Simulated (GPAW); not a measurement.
The system is GaP.

```
CELL_PARAMETERS angstrom
0.00000 2.72525 2.72525
2.72525 0.00000 2.72525
2.72525 2.72525 0.00000
ATOMIC_POSITIONS crystal
Ga 0.00000 0.00000 0.00000
P 0.75000 0.75000 0.75000
```

| Quantity | Value |
| --- | --- |
| Program | GPAW 26.7.0 |
| Task | relaxation of cell and atoms |
| Functional | RPBE |
| Potentials or basis | the program's PAW data sets (release 1.2.1) made for this functional |
| Cutoff | 600 eV |
| Basis | pw |
| k mesh | 8 × 8 × 8 |
| Occupations | fermi-dirac, width 0.05 eV |
| Spin | no spin polarisation |

At the start: pressure 6.7 GPa; volume 20.24 Å³/atom.

Question: Where does the relaxation end?

Answer: Over 13 steps the energy falls by 31.4 meV/atom and the volume is 21.81 Å³/atom (+7.8 %); space group F-43m (No. 216, to 0.05 Å).

Step by step:
```csv
step,energy change (eV),largest force (eV/Å),pressure (GPa),volume (Å³)
1,0.0000,0.0000,6.70,40.48
2,-0.0196,0.0000,5.42,41.00
3,-0.0456,0.0000,3.28,41.96
4,-0.0615,0.0000,0.84,43.21
5,-0.0590,0.0000,-1.40,44.58
6,-0.0592,0.0000,-1.36,44.55
7,-0.0598,0.0000,-1.26,44.49
8,-0.0604,0.0000,-1.12,44.39
9,-0.0612,0.0000,-0.93,44.27
10,-0.0619,0.0000,-0.72,44.13
11,-0.0625,0.0000,-0.47,43.98
12,-0.0628,0.0000,-0.20,43.81
13,-0.0628,0.0000,0.12,43.63
```

Final structure:
```yaml
crystal:
  lattice:
    - [0.00000, 2.79410, 2.79410]
    - [2.79410, 0.00000, 2.79410]
    - [2.79410, 2.79410, 0.00000]
  atoms:
    - { symbol: Ga, position: [0.00000, 0.00000, 0.00000] }
    - { symbol: P, position: [0.75000, 0.75000, 0.75000] }
```

Caveat: the data sets keep Ga 3d, Li 1s and Be 1s frozen, and some such compounds lay over 1.5 % in volume off other programs; the real-space grid changes only in steps as the cell moves.

The RPBE cell relaxation behind this (2 atoms in its input) took 1.9 min (wall time) on one thread of Arm Neoverse V1. The host was shared with other jobs, which can slow a run.
